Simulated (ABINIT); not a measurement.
MnPd:

```
Pd Mn
1.0
     2.87700    0.00000    0.00000
     0.00000    2.87700    0.00000
     0.00000    0.00000    3.58500
Pd Mn
1 1
Direct
  0.50000 0.50000 0.50000
  0.00000 0.00000 0.00000
```

Base run:

| Item | Value |
| --- | --- |
| Program | ABINIT 10.8.3 (patched build) |
| Functional | BLYP |
| Potentials or basis | JTH PAW PBE v2.0 |
| Cutoff | 844 eV |
| k mesh | 7 × 7 × 6 |
| Occupations | fermi-dirac, width 0.05 eV |
| Spin | collinear spin, ferromagnetic start |
| Starting moments | [0.0, 4.0] μB |

Its results: band gap on the k mesh none (metal or under the smearing width); pressure 10.6 GPa; net moment -4.36 μB per cell; site moments Pd -0.37; Mn -3.77 μB.

**Question.** After a change of settings the same cell gave: band gap on the k mesh none (metal or under the smearing width); pressure -4.2 GPa; net moment -4.39 μB per cell; site moments Pd -0.36; Mn -3.78 μB. Which change was it?
A. functional from BLYP to revPBE
B. functional from BLYP to AM05
C. functional from BLYP to LDA
D. functional from BLYP to PBE

**Answer.** B.

AM05 binds more tightly than BLYP, so the same cell stands under less pressure.

Caveats: the PAW data sets were made with another functional, which shifts forces and pressure a little.

Time and hardware: 7 timed runs behind this (inputs of 2 atoms) needed 2 to 2.9 min of wall time each (median 2.1 min), on one thread of Intel Xeon 6975P-C (Granite Rapids). Of these: LDA single point, 2 min; revPBE single point, 2.1 min; BLYP single point, 2.6 min; AM05 single point, 2.9 min. This isn't a like-for-like benchmark. The hosts were shared with other jobs, which can slow a run.
